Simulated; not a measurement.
## Computed properties of Rb2HgO2 (I4/mmm)

All numbers come from a plane-wave code. No magnetic order and no zero-point or thermal motion.

Rb2HgO2 (started from an entry of an open crystallographic database), relaxed with r2SCAN. It is tetragonal, I4/mmm (No. 139); a = 4.136 Å, c = 14.243 Å in the conventional setting, 24.37 Å³ an atom. Around Rb lie 5 O at 2.77–2.95 Å; around Hg lie 2 O at 1.97 Å; around O lie 1 Hg at 1.97 Å and 5 Rb at 2.77–2.95 Å.

```
Rb Hg O
1.0
    -2.06808    2.06808    7.12160
     2.06808   -2.06808    7.12160
     2.06808    2.06808   -7.12160
Rb Hg O
2 1 2
Direct
  0.33280 0.33280 0.00000
  0.66720 0.66720 0.00000
  0.00000 0.00000 0.00000
  0.13808 0.13808 0.00000
  0.86192 0.86192 0.00000
```

Relaxed lattice by functional, symmetry kept:

| functional | k mesh | a (Å) | c (Å) | volume (Å³/atom) |
| --- | --- | --- | --- | --- |
| PBE | 8×8×8 | 4.242 | 14.338 | 25.80 |
| r2SCAN | 8×8×8 | 4.136 | 14.243 | 24.37 |
| PBEsol | 8×8×8 | 4.119 | 14.122 | 23.95 |
| LDA | 8×8×8 | 4.000 | 13.960 | 22.34 |

Band edges at fixed r2SCAN geometry:

| level | k mesh | gap (eV) | kind | edges | least direct gap (eV) |
| --- | --- | --- | --- | --- | --- |
| LDA | 8×8×8 | 2.07 | direct | Γ | 2.07 |
| PBE | 8×8×8 | 2.24 | direct | Γ | 2.24 |
| PBE+SOC | 8×8×8 | 2.21 | direct | Γ | 2.21 |
| r2SCAN | 8×8×8 | 2.60 | indirect | Γ → S₀–Γ (0.08) | 2.62 |
| HSE06 | 6×6×6 | 3.55 | indirect | Γ → (1/6, -1/3, 1/3) | 3.65 |
| DDH-PBE0 | 6×6×6 | 4.88 | indirect | Γ → (1/6, -1/3, 1/3) | 5.05 |
| PBE0 | 6×6×6 | 4.28 | indirect | Γ → (1/6, -1/3, 1/3) | 4.39 |
| r2SCAN0 | 6×6×6 | 4.45 | indirect | Γ → (1/6, -1/3, 1/3) | 4.63 |

PBE: smearing of 0.02 eV; the others have fixed occupations.
Wave cutoffs: 420 eV, 500 eV (r2SCAN, r2SCAN0).

The HSE06 gap is indirect, 3.55 eV (Γ to k = (1/6, -1/3, 1/3)), below the direct gap of 3.65 eV at Γ. Spin-orbit coupling changes the PBE gap by -0.03 eV, to 2.21 eV.

r2SCAN covers 28 % of the step from PBE to HSE06. Spin-orbit coupling moves the least or the direct gap by up to 0.03 eV, so it can be left out where a tenth of an eV counts. Direct and least gap lie within 0.04 eV at some levels, so the kind of gap isn't settled.

Only the levels marked +SOC include spin-orbit coupling.

Coordinates of k points refer to the reciprocal vectors of the primitive cell of the runs.
